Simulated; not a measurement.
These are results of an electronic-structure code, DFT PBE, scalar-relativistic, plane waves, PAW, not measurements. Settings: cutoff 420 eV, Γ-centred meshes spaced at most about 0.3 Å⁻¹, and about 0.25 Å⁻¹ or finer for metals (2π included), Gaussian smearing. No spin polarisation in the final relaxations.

Temperature and zero-point effects are left out.

Compare these two cells of GaGeTe, each relaxed at this level.

A.

```cif
data_structure
_symmetry_space_group_name_H-M 'P4/mmm'
_symmetry_Int_Tables_number 123
_cell_length_a 4.1334
_cell_length_b 4.1334
_cell_length_c 5.9592
_cell_angle_alpha 90.000
_cell_angle_beta 90.000
_cell_angle_gamma 90.000
_cell_volume 101.81
loop_
_atom_site_label
_atom_site_type_symbol
_atom_site_symmetry_multiplicity
_atom_site_Wyckoff_symbol
_atom_site_fract_x
_atom_site_fract_y
_atom_site_fract_z
_atom_site_occupancy
Ga1 Ga 1 d 0.50000 0.50000 0.50000 1
Ge1 Ge 1 a 0.00000 0.00000 0.00000 1
Te1 Te 1 c 0.50000 0.50000 0.00000 1
```

B.

```cif
data_structure
_symmetry_space_group_name_H-M 'P4mm'
_symmetry_Int_Tables_number 99
_cell_length_a 3.7011
_cell_length_b 3.7011
_cell_length_c 6.2764
_cell_angle_alpha 90.000
_cell_angle_beta 90.000
_cell_angle_gamma 90.000
_cell_volume 85.98
loop_
_atom_site_label
_atom_site_type_symbol
_atom_site_symmetry_multiplicity
_atom_site_Wyckoff_symbol
_atom_site_fract_x
_atom_site_fract_y
_atom_site_fract_z
_atom_site_occupancy
Ga1 Ga 1 b 0.50000 0.50000 0.78671 1
Ge1 Ge 1 a 0.00000 0.00000 0.94900 1
Te1 Te 1 a 0.00000 0.00000 0.51925 1
```

**Question.** Which form is favoured at zero pressure, and by what margin per atom?

**Answer.** B is lower, by 268 meV/atom. A has space group P4/mmm (No. 123), 33.9 Å³/atom and no gap on its mesh; B has space group P4mm (No. 99), 28.7 Å³/atom and no gap. Counting Ge or Te atoms around Ga (for each partner element, those within 1.25 times its shortest distance or 1.15 times the sum of covalent radii, where it is the nearest in units of that sum or under 1.3), A has Ga 2 and B has Ga 8. Even the lower one lies +0.15 eV/atom against the reference forms of the elements (uncorrected), so neither is stable at this level. In A, Ga is surrounded by 2 Te at 2.98 Å; Ge has 4 Te at 2.92 Å; around Te lie 4 Ge at 2.92 Å and 2 Ga at 2.98 Å. In B, around Ga lie 4 Ge at 2.81 Å, 4 Te at 3.11 Å and 4 Ga at 3.70 Å; Ge is surrounded by 1 Te at 2.70 Å and 4 Ga at 2.81 Å; Te has 1 Ge at 2.70 Å and 4 Ga at 3.11 Å. Both come from invented guesses. A third cell relaxed alike, in R-3m (a Materials Project cell), lies 0.40 eV/atom below the lower of the two.

Weakly bound directions are ill-defined at this level, which has no dispersion term (P4mm), and this can change margins and order among such cells. Spin–orbit coupling, which can matter for Te, is left out. In P4/mmm, P4mm an odd number of electrons in the primitive cell allows no gap without spin; a larger cell or a magnetic state could open one. A magnetic state wasn't ruled out in cells without spin, among them P4/mmm, P4mm. Cells relaxed within their symmetry can be saddle points.

Timing: 3 of the runs behind this (PBE cell relaxation; inputs of 3 to 6 atoms) took 2 to 3.7 min of wall time each, on one thread of Intel Xeon Platinum 8259CL (Skylake/Cascade Lake). Launch command: `dft run input.yaml --threads 1 --pin off --max-ram 2560MiB --backend cpu --events-out ev --progress --plain --runs-dir out`. The hosts were shared with other jobs. The program was a development build.
